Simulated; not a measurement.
A plane-wave DFT run (scalar-relativistic PAW potentials unless the input names others): input and command.

```yaml
crystal:
  lattice:
    - [3.2353464515, 0.0, 0.0]
    - [-1.6176732258, 2.801892217, 0.0]
    - [0.0, 0.0, 4.9484997865]
  atoms:
    - { symbol: Mg, position: [0.33333333, 0.66666667, 0.0222284486] }
    - { symbol: Mg, position: [0.66666667, 0.33333333, 0.5222284486] }
    - { symbol: O, position: [0.33333333, 0.66666667, 0.3823715514] }
    - { symbol: O, position: [0.66666667, 0.33333333, 0.8823715514] }
basis:
  ecutwfc: 420
  ecutrho_ratio: 0
kpoints:
  mp_grid: { grid: [9, 9, 6] }
hamiltonian:
  xc: pbesol
scf:
  occupations: { method: gaussian, width: 0.02 }
  max_iter: 75
output:
  forces: true
  eigenvalues: true
  stress: true
```

```bash
dft run input.yaml --threads 1 --pin off --max-ram 1331MiB --backend cpu --events-out ev --progress --plain --runs-dir out
```

Q: What will the program do with this input?

A: The program refuses it, because of a density cutoff too low for products of the waves, which reach up to 4 times the waves' cutoff (basis.ecutrho_ratio: not typed → 0). Without that key it is accepted.

Abridged log:
```
Error: invalid value for `basis.ecutrho_ratio`: must be in [1, 1024]; got 0
```